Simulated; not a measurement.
**How the vibrations of Au change with volume**

All numbers below come from an electronic-structure code, DFT PBE, scalar-relativistic, plane waves, PAW. Cutoff 420 eV, 20×20×20 k-points (Γ-centred), Fermi-Dirac smearing of 0.15 eV. No spin polarisation. Phonons by linear response, acoustic sum rule imposed.

Equilibrium structure at this level:
```
CELL_PARAMETERS angstrom
-1.65194 1.65194 1.65194
1.65194 -1.65194 1.65194
1.65194 1.65194 -1.65194
ATOMIC_POSITIONS crystal
Au 0.00000 0.00000 0.00000
```

In a metal, frequencies depend on the k mesh and the smearing, soft modes most. Some empty bands missed the eigensolver's threshold. Spin–orbit coupling is left out, which matters for heavy elements.

Cells at 0.98 and 1.02 times the equilibrium volume were relaxed in shape and atoms as far as symmetry leaves them free; γ = −d ln ν / d ln V, modes matched by rank. Linear response on a 2×2×2 q mesh; q in fractions of the reciprocal vectors.

**Question.** Give the frequencies (cm⁻¹) at the three volumes and the mode Grüneisen parameters.

**Answer.**
```
                q  0.98 V    V  1.02 V     γ  degeneracy
  0.00 0.00 -0.50       7   ≈0      7i     –           1
  0.00 0.00 -0.50      87   82      78  2.95           1
  0.00 0.00 -0.50     147  138     130  3.01           1
-0.50 -0.50 -0.50     131  124     116  2.97           3
```

i marks imaginary modes: the cell is unstable against these displacements at 1.02 V, and γ isn't given for them.

**Question.** What pressures hold the two strained cells, and what bulk modulus follows?

**Answer.** 2.93 GPa at 0.98 V and -2.55 GPa at 1.02 V, so B = −dP/d ln V ≈ 137 GPa.

This bcc form isn't the element's structure at ambient conditions.

Cost: 6 runs of about 5.7 core-minutes in all, on Intel Xeon Platinum 8259CL (Skylake/Cascade Lake) (shared hosts).